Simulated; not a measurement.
Magnetic orders of MnH2O2

Computed with DFT r2SCAN, scalar-relativistic, plane waves, PAW.

```
Mn H O
1.0
     3.60676    0.00000    0.00000
    -1.80338    3.12355    0.00000
     0.00000    0.00000    4.46754
Mn H O
1 2 2
Direct
  0.33333 0.66667 0.97724
  0.00000 0.00000 0.01704
  0.66667 0.33333 0.42546
  0.00000 0.00000 0.79579
  0.66667 0.33333 0.20694
```

- plane-wave cutoff: 500 eV
- Γ-centred k-mesh: 12×12×6
- occupation rule: Gaussian smearing, 0.02 eV
- list of starting moments (μB, in atom order): 4 0 0 0 0
- check for lower electronic states after the SCF: asked for but not made

All runs keep this geometry, which isn't relaxed for the lowest state (largest force there 0.726 eV/Å, pressure -4.2 GPa) and needn't be a stable compound; relaxing each order would shift the differences by some 60 meV/atom, going by the pressures and a bulk modulus of about 150 GPa. No Hubbard U is used, and semilocal functionals often make open-shell oxides metallic. Site moments are spin moments in atom-centred spheres that scale with the neighbour distance. The states are those that the runs reached from these starts; a lower one can exist. No antiferromagnetic start is among these.

Q: Starts tried: no spin; ferromagnetic. Which state comes out lowest, and what are the moments?

A: The lowest state is ferromagnetic, reached from the start “ferromagnetic”, with site moments (μB) Mn +4.17.

| start | ends | energy above lowest (meV/atom) | site moments (μB) | gap on mesh (eV) | P (GPa) |
| --- | --- | --- | --- | --- | --- |
| no spin | non-magnetic | 759 | none over 0.05 | metal | -17.5 |
| ferromagnetic | ferromagnetic | 0.00 | Mn +4.17 | 1.39 | -4.2 |

Cost: 2 runs of about 1.7 core-minutes in all, on Arm Neoverse V2 (shared hosts).